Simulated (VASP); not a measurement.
PrB2Rh2C, 6 atoms in the cell. The structure is tetragonal, space group I4/mmm (No. 139). The conventional cell has a = 3.893 Å, b = 3.893 Å, c = 10.280 Å, α = 90.00°, β = 90.00°, γ = 90.00°. Around Pr (site symmetry 4/mmm) lie 4 C at 2.75 Å and 8 B at 3.14 Å. Rh (site symmetry -4m2) is surrounded by 4 B at 2.22 Å. C (site symmetry 4/mmm) is surrounded by 2 B at 1.50 Å. B (site symmetry 4mm) is surrounded by 1 C at 1.50 Å. The cell comes from a database or a generator and needn't be the stable form of this composition.

```yaml
Program: VASP 6.6.1
Task: single point
Functional: PBE
Potentials_or_basis: VASP PAW PBE potentials, release 64 (Pr_3, Rh_pv, C, B), 4f in core
Cutoff: 520 eV
k_mesh: 10 × 10 × 10
Occupations: gaussian, width 0.05 eV
Spin: collinear spin, ferromagnetic start
Starting_moments: "[2.0, 0.6, 0.6, 0.0, 0.0, 0.0] μB"
Further_INCAR_settings: ALGO = Normal; EDIFF = 1.00e-06
```

Potentials or basis: VASP PAW PBE potentials, release 64 (Pr_3, Rh_pv, C, B), 4f in core.

Launch:

```bash
$ python run.py
```

Hardware: 1 thread of Intel(R) Xeon(R) 6975P-C (Granite Rapids), on a shared host.

Q: Estimate the wall time of this run.

A: Wall time 9.9 min on 1 thread of Intel(R) Xeon(R) 6975P-C (Granite Rapids) (shared host), peak memory 0.67 GiB. Counts: scf iterations 15, k points 102.
